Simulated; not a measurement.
# A series in amplitude on Li5NCl2

Results calculated with an electronic-structure code, not measured. A normal mode of the cell frozen into a crystal at growing amplitude, by plane-wave density functional theory with PAW datasets, the gap read on the k mesh, zero where bands cross the Fermi level.

The cell before atoms are moved (space group R-3m, No. 166):
```
cell vectors (Å)
   1.8235     1.0528     9.5974
  -1.8235     1.0528     9.5974
   0.0000    -2.1056     9.5974
atoms (fractions of the cell vectors)
Li  0.50000  0.50000  0.50000
Li  0.93350  0.93350  0.93350
Li  0.06650  0.06650  0.06650
Li  0.67420  0.67420  0.67420
Li  0.32580  0.32580  0.32580
N   0.00000  0.00000  0.00000
Cl  0.21830  0.21830  0.21830
Cl  0.78170  0.78170  0.78170
```

Settings of every row: functional PBE; dispersion none; spin none; wave cutoff 420 eV; k mesh 12x12x12; occupations gaussian; smearing width 0.05 eV; k shift 0x0x0; start relaxed.

Atom:
| element | mode x (displacement for amplitude 1) | mode y (displacement for amplitude 1) | mode z (displacement for amplitude 1) |
| --- | --- | --- | --- |
| Li | 0 | 0 | 0 |
| Li | 0 | 0 | 0.0145 |
| Li | 0 | 0 | -0.0145 |
| Li | 0 | 0 | 1 |
| Li | 0 | 0 | -1 |
| N | 0 | 0 | 0 |
| Cl | 0 | 0 | -0.0432 |
| Cl | 0 | 0 | 0.0432 |

Limits: semilocal functionals tend to give too small a gap; the cell comes from a prototype or a list of computed structures and needn't be the stable phase.

| row | amplitude (Å of the largest displacement) | gap on mesh (eV) |
| --- | --- | --- |
| 1 | -0.12 | 2.175 |
| 2 | -0.09 | 2.157 |
| 3 | -0.06 | 2.134 |
| 4 | 0 | 2.071 |
| 5 | 0.03 | ? |
| 6 | 0.09 | 1.938 |
| 7 | 0.12 | 1.885 |

Question: what gap on mesh should row 5 give?

Worked fit of gap on mesh. Take t = amplitude, in Å of the largest displacement. The shown rows have t = -0.12, -0.09, -0.06, 0, 0.09, 0.12. Least squares give gap on mesh = 2.0711 − 1.212 × t − 2.862 × t² eV; a straight line predicts inner rows, each left out in turn, worse (root mean square 0.016 against 0.00075 eV). The rows lie off it by 0.000, 0.000, 0.000, 0.000, -0.001, 0.001. The withheld row has t = 0.03, so the fit gives 2.0711 − 1.212 × (0.03) − 2.862 × (0.03)² = 2.032 eV.

The calculation gave 2.032 eV. The fit meets it to the printed digit.
